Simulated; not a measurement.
Input deck for the program, then the block of the output on the nuclei.

The cell is a structure deposited in the COD, taken as it stands.

```yaml
crystal:
  lattice:
    - [5.3488734658, 0.0, 0.0]
    - [0.0, 4.517, 0.0]
    - [-2.2919801254, 0.0, 4.8618362894]
  atoms:
    - { symbol: V, position: [0.242, 0.025, 0.217], spin: 1.0 }
    - { symbol: V, position: [0.758, 0.525, 0.283], spin: 1.0 }
    - { symbol: V, position: [0.758, 0.975, 0.783], spin: 1.0 }
    - { symbol: V, position: [0.242, 0.475, 0.717], spin: 1.0 }
    - { symbol: O, position: [0.1, 0.79, 0.9] }
    - { symbol: O, position: [0.9, 0.29, 0.6] }
    - { symbol: O, position: [0.9, 0.21, 0.1] }
    - { symbol: O, position: [0.1, 0.71, 0.4] }
    - { symbol: O, position: [0.39, 0.31, 0.1] }
    - { symbol: O, position: [0.61, 0.81, 0.4] }
    - { symbol: O, position: [0.61, 0.69, 0.9] }
    - { symbol: O, position: [0.39, 0.19, 0.6] }
magnetization:
  spin_polarized: true
kpoints:
  mp_grid: { grid: [8, 8, 8] }
scf:
  occupations: { method: fermi_dirac, width: 0.05 }
hamiltonian:
  xc: pbe
  pseudopotentials: { kind: paw }
output:
  forces: true
  stress: true
  populations: true
  efg:
    quadrupole_moments_barn: { V: -0.052, O: -0.02558 }
    contact_densities: true
```

```sh
dft run input.yaml --threads 4 --pin off --max-ram 8192MiB --backend cpu --events-out ev --progress --plain --runs-dir out
```

Of the output, the block on the nuclei alone is shown; the set-up, the SCF iterations, energies, forces and stress are cut. One atom of each set with nearly equal values is shown.

```
--- PAW observables at the nuclei: V_zz in 10²¹ V/m², potentials from the cell's mean, atoms counted from 1 ---
  atom   1  V  V_zz =    +1.132169   η = 0.8347   by run symmetry: allowed   C_q = -1.4235 MHz
            electrostatic potential = -2690.711000 V   contact ρ = 66009.666376 e/Å³   contact ρ_s (e/Å³): all electrons -0.602838, valence +1.150810
  atom   5  O  V_zz =    -3.617883   η = 0.3215   by run symmetry: allowed   C_q = +2.2377 MHz
            electrostatic potential = -624.934911 V   contact ρ = 2158.099372 e/Å³   contact ρ_s (e/Å³): all electrons -0.109092, valence -0.170126
  atom   9  O  V_zz =    -2.766760   η = 0.3487   by run symmetry: allowed   C_q = +1.7113 MHz
            electrostatic potential = -625.025759 V   contact ρ = 2157.795714 e/Å³   contact ρ_s (e/Å³): all electrons -0.078690, valence -0.142854
```

The run took 52 s of wall time (3.3 min of CPU time) and 1.8 GiB at its peak, on 4 threads of AMD EPYC 7B13 (Zen 3) (x86_64; 8 cores open to the job, memory cap 8.0 GiB, no GPU), a shared host with a load of 0.1 a core.

The calculated pressure of 7 GPa (PBE) comes partly from the unrelaxed atoms: it is 3.5 GPa once they are relaxed in the same cell. The largest force is 1.1 eV/Å, so the atoms aren't at the calculated equilibrium and relaxing them would move these values. The run finds no gap above 0.1 eV (a metal, or nearly one), so the gradients can move by 10 % or more with the k-mesh. Semilocal functionals can leave a metal where correlation in the d or f shell opens a gap in the real compound, and that would change the values at and beside V. All moments are parallel here, as the start or the cell imposes; many such compounds order antiparallel, where fields and spin densities carried over to other atoms largely cancel. The magnetic order is the one that the run reached from its start moments, not necessarily the measured one (the real compound may not order at all).
